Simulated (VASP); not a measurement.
# EuO (Fm-3m) in VASP: phonons with PBEsol+U

Aim: the phonons of EuO with PBEsol+U.

Program: VASP 6.6.1. These are calculated values, not measurements. Logs are shortened: lines on timing, memory, paths and dates and some standing lists are left out, and cuts for length are marked.

## 1. The cell of the first run

Symmetry: Fm-3m, No. 225, cubic system. Conventional cell: a = 5.085 Å, b = 5.085 Å, c = 5.085 Å, α = 90.00°, β = 90.00°, γ = 90.00°. Within 3.4 Å of Eu (site symmetry m-3m) lie 6 O at 2.54 Å. Within 3.4 Å of O (site symmetry m-3m) lie 6 Eu at 2.54 Å.

## 2. Phonons, PBEsol+U, collinear spin, ferromagnetic start

INCAR reads:

```
SYSTEM = EuO
ALGO = Normal ; EDIFF = 1E-8
ENCUT = 520 ; GGA = PS
IBRION = 6 ; ISIF = 2
ISMEAR = 0 ; ISPIN = 2
LASPH = .TRUE. ; LCHARG = .TRUE.
LDAU = .TRUE. ; LDAUJ = 0 0
LDAUL = 3 -1 ; LDAUPRINT = 1
LDAUTYPE = 2 ; LDAUU = 6 0
LMAXMIX = 6 ; LORBIT = 11
LREAL = .FALSE. ; LWAVE = .FALSE.
MAGMOM = 7.41 0 ; NELM = 150
NFREE = 2 ; NSW = 1
POTIM = 0.015 ; PREC = Accurate
SIGMA = 0.15
```

KPOINTS reads:

```
k-points
0
G
  16 16 16
  0 0 0
```

POSCAR reads:

```
EuO
1.0
    0.0000000000      2.5425696129      2.5425696129
    2.5425696129      0.0000000000      2.5425696129
    2.5425696129      2.5425696129      0.0000000000
Eu O
1 1
Direct
    0.0000000000      0.0000000000      0.0000000000
    0.5000000000      0.5000000000      0.5000000000
```

Potentials or basis: VASP PAW PBE potentials, release 64 (Eu, O).

Command:

```sh
> cat potpaw_PBE.64/Eu/POTCAR potpaw_PBE.64/O/POTCAR > POTCAR
> mpirun -np 1 vasp_std > vasp.out
```

OUTCAR:

```text
SYSTEM = EuO
   EDIFF = 1E-8
   ENCUT = 520
   GGA = PS
   IBRION = 6
   ISIF = 2
   ISMEAR = 0
   ISPIN = 2
   LASPH = .TRUE.
   LORBIT = 11
   LREAL = .FALSE.
   NELM = 150
   NFREE = 2
   NSW = 1
   POTIM = 0.015
   PREC = Accurate

 ion  position               nearest neighbor table
   1  0.000  0.000  0.000-   2 2.54   2 2.54   2 2.54   2 2.54   2 2.54   2 2.54
   2  0.500  0.500  0.500-   1 2.54   1 2.54   1 2.54   1 2.54   1 2.54   1 2.54

  LATTYP: Found a face centered cubic cell.
 ALAT       =     5.0851392258

  Lattice vectors:

 A1 = (   0.0000000000,   2.5425696129,   2.5425696129)
 A2 = (   2.5425696129,   0.0000000000,   2.5425696129)
 A3 = (   2.5425696129,   2.5425696129,   0.0000000000)

Analysis of symmetry for initial positions (statically):
[... 5 lines left out ...]
 face centered cubic supercell.

 Subroutine GETGRP returns: Found 48 space group operations
 (whereof 48 operations were pure point group operations)
 out of a pool of 48 trial point group operations.

The static configuration has the point symmetry O_h .

Analysis of symmetry for dynamics (positions and initial velocities):
[... 5 lines left out ...]
 face centered cubic supercell.

 Subroutine GETGRP returns: Found 48 space group operations
 (whereof 48 operations were pure point group operations)
 out of a pool of 48 trial point group operations.

The dynamic configuration has the point symmetry O_h .

Analysis of structural, dynamic, and magnetic symmetry:
=====================================================================
 Subroutine PRICEL returns:
 Original cell was already a primitive cell.

 Routine SETGRP: Setting up the symmetry group for a
 face centered cubic supercell.

 Subroutine GETGRP returns: Found 48 space group operations
 (whereof 48 operations were pure point group operations)
 out of a pool of 48 trial point group operations.

The overall configuration has the point symmetry O_h .

 Subroutine INISYM returns: Found 48 space group operations
 (whereof 48 operations are pure point group operations),
 and found     1 'primitive' translations

----------------------------------------------------------------------------------------

                                     Primitive cell

  volume of cell :      32.8737

  direct lattice vectors                    reciprocal lattice vectors
     0.000000000  2.542569613  2.542569613    -0.196651450  0.196651450  0.196651450
     2.542569613  0.000000000  2.542569613     0.196651450 -0.196651450  0.196651450
     2.542569613  2.542569613  0.000000000     0.196651450  0.196651450 -0.196651450

  length of vectors
     3.595736430  3.595736430  3.595736430     0.340610302  0.340610302  0.340610302

  position of ions in fractional coordinates (direct lattice)
     0.000000000  0.000000000  0.000000000
     0.500000000  0.500000000  0.500000000

  ion indices of the primitive-cell ions
   primitive index   ion index
                 1           1
                 2           2
[... 276 lines left out ...]
 -0.0000  0.0000 -0.0000  0.9684  0.0000  0.0000 -0.0000
  0.0000  0.0000 -0.0000  0.0000  0.9713 -0.0000  0.0023
  0.0000 -0.0000 -0.0000  0.0000 -0.0000  0.9731 -0.0000
  0.0000 -0.0000 -0.0000 -0.0000  0.0023 -0.0000  0.9701

spin component  2

  0.0037 -0.0000  0.0018  0.0000  0.0000  0.0000 -0.0000
 -0.0000  0.0001 -0.0000 -0.0000  0.0000 -0.0000 -0.0000
  0.0018 -0.0000  0.0028  0.0000  0.0000  0.0000 -0.0000
  0.0000 -0.0000  0.0000  0.0051 -0.0000 -0.0000 -0.0000
  0.0000  0.0000  0.0000 -0.0000  0.0028  0.0000 -0.0018
  0.0000 -0.0000  0.0000 -0.0000  0.0000  0.0015  0.0000
 -0.0000 -0.0000 -0.0000 -0.0000 -0.0018  0.0000  0.0037

 occupancies and eigenvectors

  o =  0.0001  v =  0.0000  0.0000  0.0000  0.0000  0.0000  0.0000  0.0000  0.0000 -1.0000 -0.0000 -0.0000 -0.0000 -0.0000 -0.0000      0.0000  0.0000  0.0000  0.0000  0.0000  0.0000  0.0000  0.0000  0.0000  0.0000  0.0000  0.0000  0.0000  0.0000
  o =  0.0015  v =  0.0000  0.0000  0.0000  0.0000  0.0000  0.0000  0.0000  0.0000  0.0000 -0.0000 -0.0000 -0.7906  0.0000 -0.6124      0.0000  0.0000  0.0000  0.0000  0.0000  0.0000  0.0000  0.0000  0.0000  0.0000  0.0000  0.0000  0.0000  0.0000
  o =  0.0015  v =  0.0000  0.0000  0.0000  0.0000  0.0000  0.0000  0.0000 -0.6122 -0.0000  0.7907 -0.0000 -0.0000 -0.0004 -0.0000      0.0000  0.0000  0.0000  0.0000  0.0000  0.0000  0.0000  0.0000  0.0000  0.0000  0.0000  0.0000  0.0000  0.0000
  o =  0.0015  v =  0.0000  0.0000  0.0000  0.0000  0.0000  0.0000  0.0000 -0.0002 -0.0000  0.0003  0.0003  0.0000  1.0000  0.0000      0.0000  0.0000  0.0000  0.0000  0.0000  0.0000  0.0000  0.0000  0.0000  0.0000  0.0000  0.0000  0.0000  0.0000
  o =  0.0051  v =  0.0000  0.0000  0.0000  0.0000  0.0000  0.0000  0.0000 -0.7907  0.0000 -0.6122  0.0016  0.0000 -0.0000 -0.0000      0.0000  0.0000  0.0000  0.0000  0.0000  0.0000  0.0000  0.0000  0.0000  0.0000  0.0000  0.0000  0.0000  0.0000
  o =  0.0051  v =  0.0000  0.0000  0.0000  0.0000  0.0000  0.0000  0.0000 -0.0013  0.0000 -0.0010 -1.0000 -0.0000  0.0003  0.0000      0.0000  0.0000  0.0000  0.0000  0.0000  0.0000  0.0000  0.0000  0.0000  0.0000  0.0000  0.0000  0.0000  0.0000
  o =  0.0051  v =  0.0000  0.0000  0.0000  0.0000  0.0000  0.0000  0.0000  0.0000 -0.0000  0.0000 -0.0000  0.6124 -0.0000 -0.7906      0.0000  0.0000  0.0000  0.0000  0.0000  0.0000  0.0000  0.0000  0.0000  0.0000  0.0000  0.0000  0.0000  0.0000
  o =  0.9590  v =  0.0000 -1.0000 -0.0000  0.0000  0.0000  0.0000  0.0000  0.0000  0.0000  0.0000  0.0000  0.0000  0.0000  0.0000      0.0000  0.0000  0.0000  0.0000  0.0000  0.0000  0.0000  0.0000  0.0000  0.0000  0.0000  0.0000  0.0000  0.0000
  o =  0.9684  v =  0.0000 -0.0000  0.0000 -1.0000 -0.0000  0.0018  0.0000  0.0000  0.0000  0.0000  0.0000  0.0000  0.0000  0.0000      0.0000  0.0000  0.0000  0.0000  0.0000  0.0000  0.0000  0.0000  0.0000  0.0000  0.0000  0.0000  0.0000  0.0000
  o =  0.9684  v = -0.7917  0.0000 -0.6110 -0.0000  0.0000  0.0000  0.0000  0.0000  0.0000  0.0000  0.0000  0.0000  0.0000  0.0000      0.0000  0.0000  0.0000  0.0000  0.0000  0.0000  0.0000  0.0000  0.0000  0.0000  0.0000  0.0000  0.0000  0.0000
  o =  0.9684  v =  0.0000  0.0000 -0.0000 -0.0000  0.6124  0.0000 -0.7906  0.0000  0.0000  0.0000  0.0000  0.0000  0.0000  0.0000      0.0000  0.0000  0.0000  0.0000  0.0000  0.0000  0.0000  0.0000  0.0000  0.0000  0.0000  0.0000  0.0000  0.0000
  o =  0.9731  v =  0.0000 -0.0000 -0.0000 -0.0018  0.0000 -1.0000  0.0000  0.0000  0.0000  0.0000  0.0000  0.0000  0.0000  0.0000      0.0000  0.0000  0.0000  0.0000  0.0000  0.0000  0.0000  0.0000  0.0000  0.0000  0.0000  0.0000  0.0000  0.0000
  o =  0.9731  v = -0.6110 -0.0000  0.7917  0.0000 -0.0000 -0.0000 -0.0000  0.0000  0.0000  0.0000  0.0000  0.0000  0.0000  0.0000      0.0000  0.0000  0.0000  0.0000  0.0000  0.0000  0.0000  0.0000  0.0000  0.0000  0.0000  0.0000  0.0000  0.0000
  o =  0.9731  v =  0.0000  0.0000  0.0000 -0.0000  0.7906  0.0000  0.6124  0.0000  0.0000  0.0000  0.0000  0.0000  0.0000  0.0000      0.0000  0.0000  0.0000  0.0000  0.0000  0.0000  0.0000  0.0000  0.0000  0.0000  0.0000  0.0000  0.0000  0.0000

--------------------------------------- Ionic step        5  -------------------------------------------

 number of electron      22.9999994 magnetization       6.9999995

 Free energy of the ion-electron system (eV)
  ---------------------------------------------------
  ext. energy  EPLUGINS =         0.00000000
  ---------------------------------------------------
  free energy    TOTEN  =       -21.76496641 eV

  energy without entropy =      -21.76329991  energy(sigma->0) =      -21.76413316

 E-fermi :   3.8183     XC(G=0): -11.2098

 val. band max:        3.7650635243   @ k =   0.0000   0.0000   0.0000
 cond. band min:       3.8302225999   @ k =   0.0000   0.5000   0.4375
 fundamental gap:      0.0651590756
 Fermi energy:         3.8183356325

 spin component 1

 k-point     1 :       0.0000    0.0000    0.0000
  band No.  band energies     occupation
      1     -35.9413      1.00000
      2     -14.4633      1.00000
      3     -14.4615      1.00000
      4     -14.4615      1.00000
      5     -13.9723      1.00000
      6       0.5770      1.00000
[... 1080 lines left out ...]
  FREE ENERGIE OF THE ION-ELECTRON SYSTEM (eV)
  ---------------------------------------------------
  free  energy   TOTEN  =       -21.7649664077 eV

  energy  without entropy=      -21.7632999123  energy(sigma->0) =      -21.76413316

 INTERNAL STRAIN TENSORS FROM DISPLACED ATOMS
 ============================================

 INTERNAL STRAIN TENSOR FOR ION    1 for displacements in x,y,z  (eV/Angst):
          X           Y           Z          XY          YZ          ZX
  --------------------------------------------------------------------------------
  x     0.00000     0.00000     0.00000     0.00000     0.00000     0.00000
  y     0.00000     0.00000     0.00000     0.00000     0.00000     0.00000
  z     0.00000     0.00000     0.00000     0.00000     0.00000     0.00000

 INTERNAL STRAIN TENSOR FOR ION    2 for displacements in x,y,z  (eV/Angst):
          X           Y           Z          XY          YZ          ZX
  --------------------------------------------------------------------------------
  x     0.00000     0.00000     0.00000     0.00000     0.00000     0.00000
  y     0.00000     0.00000     0.00000     0.00000     0.00000     0.00000
  z     0.00000     0.00000     0.00000     0.00000     0.00000     0.00000

 Eigenvectors and eigenvalues of the dynamical matrix
 ----------------------------------------------------

   1 f  =    5.467382 THz    34.352573 2PiTHz  182.372227 cm-1    22.611264 meV
             X         Y         Z           dx          dy          dz
      0.000000  0.000000  0.000000     0.000000    0.307732    0.000000
      2.542570  2.542570  2.542570     0.000000   -0.951473    0.000000
[... 21 lines left out ...]
   6 f/i=    0.005212 THz     0.032749 2PiTHz    0.173861 cm-1     0.021556 meV
             X         Y         Z           dx          dy          dz
      0.000000  0.000000  0.000000     0.000000   -0.951473    0.000000
      2.542570  2.542570  2.542570     0.000000   -0.307732    0.000000

 ELASTIC MODULI CONTR FROM IONIC RELAXATION (kBar)
 Direction    XX          YY          ZZ          XY          YZ          ZX
 --------------------------------------------------------------------------------
 XX           0.0000      0.0000      0.0000      0.0000      0.0000      0.0000
 YY           0.0000      0.0000      0.0000      0.0000      0.0000      0.0000
 ZZ           0.0000      0.0000      0.0000      0.0000      0.0000      0.0000
 XY           0.0000      0.0000      0.0000      0.0000      0.0000      0.0000
 YZ           0.0000      0.0000      0.0000      0.0000      0.0000      0.0000
 ZX           0.0000      0.0000      0.0000      0.0000      0.0000      0.0000
 --------------------------------------------------------------------------------

 total charge

# of ion       s       p       d       f       tot
--------------------------------------------------
    1        2.030   5.771   0.333   6.794  14.928
    2        1.551   3.395   0.000   0.000   4.947
--------------------------------------------------
tot          3.581   9.167   0.333   6.794  19.875

 magnetization (x)

# of ion       s       p       d       f       tot
--------------------------------------------------
    1       -0.011  -0.099   0.083   6.756   6.729
    2       -0.006  -0.098   0.000   0.000  -0.104
--------------------------------------------------
tot         -0.017  -0.198   0.083   6.756   6.625
```

Wall time 43 min (1 thread of Intel Xeon Platinum 8375C at 2.90GHz (Ice Lake), shared host); peak memory 0.7 GiB.

What came out:

- Net moment: 7.00 μB per cell
- Site moments: Eu +6.73; O -0.10 μB
- Valence electrons inside the program's atomic spheres: Eu 14.93; O 4.95
- Highest phonon frequency at Γ, LO-TO splitting left out: 182 cm⁻¹

Phonon frequencies in cm⁻¹ (negative: imaginary):
```
              q point        frequencies
(0.000, 0.000, 0.000)  0 0 0 182 182 182
```

Eigenvalues of the final occupation matrices:
```csv
site,spin,trace,eigenvalues
site 1 f,1,6.78,0.96 0.97 0.97 0.97 0.97 0.97 0.97
site 1 f,2,0.02,0.00 0.00 0.00 0.00 0.01 0.01 0.01
```

Caveat: spin-orbit coupling is left out, which moves the levels of the heavy elements; a cell with one magnetic atom can't hold antiferromagnetic order, which such compounds often take. The state reached can hang on the start; a lower one may exist.
